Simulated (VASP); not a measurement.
# Ni (Im-3m) in VASP: equation of state, part 2 of 2

VASP 6.6.1. Earlier steps stand in the parts before.

**11. Equation of state, PBE, collinear spin, ferromagnetic start, 10.39 Å³/atom (volume scaled by 0.98)**

INCAR

```
PREC = Accurate ; ENCUT = 520
EDIFF = 1E-7 ; ISMEAR = -1
SIGMA = 0.05 ; LREAL = F
LASPH = T ; NELM = 150
ALGO = Normal ; ISIF = 2
LWAVE = F ; LCHARG = F
ISPIN = 2 ; MAGMOM = 1
LORBIT = 11 ; LMAXMIX = 4
GGA = PE ; NBANDS = 15
```

KPOINTS

```
regular mesh
0
Gamma
  13 13 13
```

POSCAR

```
Ni
1.0
   -1.3744285092      1.3744285092      1.3744285092
    1.3744285092     -1.3744285092      1.3744285092
    1.3744285092      1.3744285092     -1.3744285092
Ni
1
Direct
    0.0000000000      0.0000000000      0.0000000000
```

Launch:

```
cat potpaw_PBE.64/Ni/POTCAR > POTCAR
mpirun -np 1 vasp_std > vasp.out
```

Results (log left out):

| Property | Result |
| --- | --- |
| Free energy | -5.3597 eV |
| Pressure | 12.4 GPa |
| Band gap on the k mesh | none (metal or under the smearing width) |
| Net moment | 0.56 μB per cell |
| Site moments | Ni +0.57 μB |
| Valence electrons inside the program's atomic spheres | Ni 9.40 |

**12. Equation of state, PBE, collinear spin, ferromagnetic start, 10.81 Å³/atom (volume scaled by 1.02)**

INCAR

```
SYSTEM = Ni
ALGO = Normal ; EDIFF = 1E-7
ENCUT = 520 ; GGA = PE
ISIF = 2 ; ISMEAR = -1
ISPIN = 2 ; LASPH = .True.
LCHARG = .False. ; LMAXMIX = 4
LORBIT = 11 ; LREAL = .False.
LWAVE = .False. ; MAGMOM = 1
NBANDS = 15 ; NELM = 120
PREC = Accurate ; SIGMA = 0.05
```

KPOINTS

```
k-points
0
Gamma
  13 13 13
  0 0 0
```

POSCAR

```
Ni
1.0
   -1.3928794157      1.3928794157      1.3928794157
    1.3928794157     -1.3928794157      1.3928794157
    1.3928794157      1.3928794157     -1.3928794157
Ni
1
Direct
    0.0000000000      0.0000000000      0.0000000000
```

Potentials or basis: VASP PAW PBE potentials, release 64 (Ni).

Launch:

```
cat potpaw_PBE.64/Ni/POTCAR > POTCAR
mpirun -np 1 vasp_std > vasp.out
```

Hardware: 1 thread of Intel Xeon Platinum 8375C at 2.90GHz (Ice Lake), shared host.

Results (log left out):

| Item | Value |
| --- | --- |
| Free energy | -5.3802 eV |
| Pressure | 3.4 GPa |
| Band gap on the k mesh | none (metal or under the smearing width) |
| Net moment | 0.58 μB per cell |
| Site moments | Ni +0.59 μB |
| Valence electrons inside the program's atomic spheres | Ni 9.33 |

**13. Equation of state, PBE, collinear spin, ferromagnetic start, 11.02 Å³/atom (volume scaled by 1.04)**

INCAR

```
PREC     = Accurate       # precision mode
ENCUT    = 520            # plane-wave cutoff, eV
EDIFF    = 1E-7           # SCF threshold, eV
ISMEAR   = -1             # smearing method
SIGMA    = 0.05           # smearing width, eV
LREAL    = F              # projectors in reciprocal space
LASPH    = T              # aspherical terms in the spheres
NELM     = 100            # most SCF steps
ALGO     = Normal         # electronic algorithm
ISIF     = 2              # what is computed and relaxed
LWAVE    = F              # write WAVECAR
LCHARG   = F              # write CHGCAR
ISPIN    = 2              # spin polarisation
MAGMOM   = 1              # initial moments
LORBIT   = 11             # projections on sites
LMAXMIX  = 4              # l up to which the mixer works
GGA      = PE             # functional
NBANDS   = 15             # bands
```

KPOINTS

```
Automatic mesh
0
Gamma
  13 13 13
```

POSCAR

```
Ni
1.0
   -1.4019243406      1.4019243406      1.4019243406
    1.4019243406     -1.4019243406      1.4019243406
    1.4019243406      1.4019243406     -1.4019243406
Ni
1
Direct
    0.0000000000      0.0000000000      0.0000000000
```

Launch:

```
cat potpaw_PBE.64/Ni/POTCAR > POTCAR
mpirun -np 1 vasp_std > vasp.out
```

The run converged. Its results:

* Free energy: -5.3821 eV
* Pressure: -0.4 GPa
* Band gap on the k mesh: none (metal or under the smearing width)
* Net moment: 0.59 μB per cell
* Site moments: Ni +0.60 μB
* Valence electrons inside the program's atomic spheres: Ni 9.29

**14. Equation of state, PBE, collinear spin, ferromagnetic start, 11.23 Å³/atom (volume scaled by 1.06)**

INCAR

```
SYSTEM = Ni
PREC = Accurate ; ENCUT = 520
EDIFF = 1E-7 ; ISMEAR = -1
SIGMA = 0.05 ; LREAL = .False.
LASPH = .True. ; NELM = 150
ALGO = Normal ; ISIF = 2
LWAVE = .False. ; LCHARG = .False.
ISPIN = 2 ; MAGMOM = 1
LORBIT = 11 ; LMAXMIX = 4
GGA = PE ; NBANDS = 15
```

KPOINTS

```
Automatic mesh
0
Gamma
  13 13 13
  0 0 0
```

POSCAR

```
Ni
1.0
   -1.4108540358      1.4108540358      1.4108540358
    1.4108540358     -1.4108540358      1.4108540358
    1.4108540358      1.4108540358     -1.4108540358
Ni
1
Direct
    0.0000000000      0.0000000000      0.0000000000
```

Potentials or basis: VASP PAW PBE potentials, release 64 (Ni).

Launch:

```
cat potpaw_PBE.64/Ni/POTCAR > POTCAR
mpirun -np 1 vasp_std > vasp.out
```

OUTCAR:

```text
SYSTEM = Ni
   PREC = Accurate
   ENCUT = 520
   EDIFF = 1E-7
   ISMEAR = -1
   LREAL = .False.
   LASPH = .True.
   NELM = 150
   ISIF = 2
   ISPIN = 2
   LORBIT = 11
   GGA = PE

 ion  position               nearest neighbor table
   1  0.000  0.000  0.000-

  LATTYP: Found a body centered cubic cell.
 ALAT       =     2.8217080716

  Lattice vectors:

 A1 = (  -1.4108540358,   1.4108540358,   1.4108540358)
 A2 = (   1.4108540358,  -1.4108540358,   1.4108540358)
 A3 = (   1.4108540358,   1.4108540358,  -1.4108540358)

Analysis of symmetry for initial positions (statically):
=====================================================================
 Subroutine PRICEL returns:
 Original cell was already a primitive cell.

 Routine SETGRP: Setting up the symmetry group for a
 body centered cubic supercell.

 Subroutine GETGRP returns: Found 48 space group operations
[... 9 lines left out ...]

 Routine SETGRP: Setting up the symmetry group for a
 body centered cubic supercell.

 Subroutine GETGRP returns: Found 48 space group operations
[... 9 lines left out ...]

 Routine SETGRP: Setting up the symmetry group for a
 body centered cubic supercell.
[... 1627 lines left out ...]
     12      39.8390      0.00000
     13      47.2537      0.00000
     14      51.7725      0.00000
     15      53.6836      0.00000

 [... further k-points ...]

------------------------ aborting loop because EDIFF is reached ----------------------------------------

 total charge

# of ion       s       p       d       tot
------------------------------------------
    1        0.479   0.461   8.319   9.260

 magnetization (x)

# of ion       s       p       d       tot
------------------------------------------
    1       -0.004  -0.016   0.628   0.608

  FORCE on cell =-STRESS in cart. coord.  units (eV):
  Direction    XX          YY          ZZ          XY          YZ          ZX
  --------------------------------------------------------------------------------------
  -------------------------------------------------------------------------------------
  Total       -0.2654364     -0.2654364     -0.2654364      0.0000000      0.0000000     -0.0000000
  in kB      -37.8586232    -37.8586232    -37.8586232      0.0000000      0.0000000     -0.0000000
  external PRESSURE =     -37.8586232 kB  Pullay stress =       0.0000000 kB

 VOLUME and BASIS-vectors are now :
 -----------------------------------------------------------------------------
  energy-cutoff  :      520.00
  volume of cell :       11.23
      direct lattice vectors                 reciprocal lattice vectors
    -1.410854036  1.410854036  1.410854036     0.000000000  0.354395272  0.354395272
     1.410854036 -1.410854036  1.410854036     0.354395272  0.000000000  0.354395272
     1.410854036  1.410854036 -1.410854036     0.354395272  0.354395272  0.000000000

 POSITION                                       TOTAL-FORCE (eV/Angst)
 -----------------------------------------------------------------------------------
      0.00000      0.00000      0.00000         0.000000     -0.000000     -0.000000
 -----------------------------------------------------------------------------------
    total drift:                                0.000000      0.000000      0.000000

  FREE ENERGIE OF THE ION-ELECTRON SYSTEM (eV)
  ---------------------------------------------------
  free  energy   TOTEN  =        -5.3792954972 eV

  energy  without entropy=       -5.3645194769  energy(sigma->0) =       -5.37190749

 total charge

# of ion       s       p       d       tot
------------------------------------------
    1        0.479   0.461   8.319   9.260

 magnetization (x)

# of ion       s       p       d       tot
------------------------------------------
    1       -0.004  -0.016   0.628   0.608
```

OSZICAR:

```text
N       E                     dE             d eps       ncg     rms          rms(c)
DAV:   1     0.319953138006E+02    0.31995E+02   -0.42153E+03  5438   0.849E+02
DAV:   2    -0.496286982232E+01   -0.36958E+02   -0.34520E+02  5796   0.158E+02
DAV:   3    -0.632747198468E+01   -0.13646E+01   -0.13434E+01  6111   0.298E+01
DAV:   4    -0.633584671335E+01   -0.83747E-02   -0.83729E-02  6199   0.221E+00
DAV:   5    -0.633594992001E+01   -0.10321E-03   -0.10321E-03  6158   0.221E-01    0.942E+00
DAV:   6    -0.571848906329E+01    0.61746E+00   -0.12704E+01  7315   0.388E+01    0.589E+00
DAV:   7    -0.539516519667E+01    0.32332E+00   -0.23097E+00  6965   0.150E+01    0.185E+00
DAV:   8    -0.538172663554E+01    0.13439E-01   -0.25022E-02  6642   0.107E+00    0.904E-01
DAV:   9    -0.537963510755E+01    0.20915E-02   -0.13624E-03  8128   0.216E-01    0.235E-01
DAV:  10    -0.537929379935E+01    0.34131E-03   -0.25032E-04  8359   0.905E-02    0.326E-02
DAV:  11    -0.537929426169E+01   -0.46234E-06   -0.18115E-05  7177   0.329E-02    0.219E-02
DAV:  12    -0.537929592610E+01   -0.16644E-05   -0.18549E-06  7078   0.864E-03    0.802E-03
DAV:  13    -0.537929558044E+01    0.34566E-06   -0.15922E-07  6811   0.432E-03    0.317E-03
DAV:  14    -0.537929549724E+01    0.83203E-07   -0.47159E-08  4410   0.217E-03
   1 F= -.53792955E+01 E0= -.53719075E+01  d E =-.147760E-01  mag=     0.5982
```

stdout:

```text
POSCAR found type information on POSCAR Ni
 POSCAR found :  1 types and       1 ions
 scaLAPACK will be used
 LDA part: xc-table for (Slater+PW92), standard interpolation
 POSCAR, INCAR and KPOINTS ok, starting setup
 FFT: planning ... GRIDC
 FFT: planning ... GRID_SOFT
 FFT: planning ... GRID
 WAVECAR not read
 entering main loop
```

Hardware: 1 thread of Intel Xeon Platinum 8375C at 2.90GHz (Ice Lake), shared host.

Results:

```yaml
Free_energy: -5.3793 eV
Pressure: -3.8 GPa
Band_gap_on_the_k_mesh: none (metal or under the smearing width)
Net_moment: 0.60 μB per cell
Site_moments: Ni +0.61 μB
Valence_electrons_inside_the_program's_atomic_spheres: Ni 9.26
```

**15. Equation of state, PBE, collinear spin, ferromagnetic start**

Potentials or basis: VASP PAW PBE potentials, release 64 (Ni).

This step only gathers the single runs of the series.

Results:

```
Equilibrium volume                      : 11.00 Å³/atom
Bulk modulus                            : 189 GPa
Pressure derivative of the bulk modulus : 4.6
```

Energy against volume, from the lowest point:
```csv
volume (Å³/atom),energy (meV/atom)
9.962,69.27
10.174,42.17
10.385,22.37
10.597,9.18
10.809,1.94
11.021,0.00
11.233,2.81
```
